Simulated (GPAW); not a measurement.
Se:

```
Se
1.0
     4.36620    0.00000    0.00000
    -2.18310    3.78124    0.00000
     0.00000    0.00000    4.95360
Se
3
Direct
  0.77460 0.77460 0.00000
  0.00000 0.22540 0.66667
  0.22540 0.00000 0.33333
```

```yaml
Program: GPAW 26.7.0
Task: relaxation of cell and atoms
Functional: revPBE
Dispersion: D3(BJ)
Potentials_or_basis: the program's PAW data sets (release 1.2.1) made for this functional
Cutoff: 600 eV
Basis: pw
k_mesh: 7 × 7 × 6
Occupations: fermi-dirac, width 0.05 eV
Spin: no spin polarisation
```

At the start: pressure -0.0 GPa; volume 27.26 Å³/atom.

**Question.** Where does the relaxation end?

**Answer.** Over 14 steps the energy falls by 47.9 meV/atom and the volume is 23.28 Å³/atom (-14.6 %); space group P3_121 (No. 152, to 0.05 Å).

Step by step:
```
step  energy change (eV)  largest force (eV/Å)  pressure (GPa)  volume (Å³)
   1              0.0000                0.4494           -0.03        81.78
   2             -0.0086                0.3407           -0.45        81.78
   3             -0.0277                0.0044           -1.76        81.38
   4             -0.0354                0.0942           -2.12        80.79
   5             -0.0627                0.2869           -2.66        77.91
   6             -0.0971                0.3717           -2.05        72.63
   7             -0.1078                0.3232           -0.94        70.20
   8             -0.1186                0.2158           -0.21        69.87
   9             -0.1270                0.0432            0.83        70.43
  10             -0.1288                0.0009            0.70        70.15
  11             -0.1340                0.0591            0.46        69.63
  12             -0.1402                0.0902            0.09        69.31
  13             -0.1428                0.0627           -0.10        69.53
  14             -0.1436                0.0153           -0.07        69.83
```

Final structure:
```
CELL_PARAMETERS angstrom
3.95657 0.00000 0.00000
-1.97828 3.42649 0.00000
0.00000 0.00000 5.15046
ATOMIC_POSITIONS crystal
Se 0.74409 0.74409 0.00000
Se 0.00000 0.25591 0.66667
Se 0.25591 0.00000 0.33333
```

Caveat: the real-space grid changes only in steps as the cell moves; the volume moved by -15 % from the deposited cell, more than functionals usually miss.

Timing: the revPBE+D3(BJ) cell relaxation behind this (3 atoms in its input) needed 15 min on one thread of Arm Neoverse V1. The host was shared with other jobs.
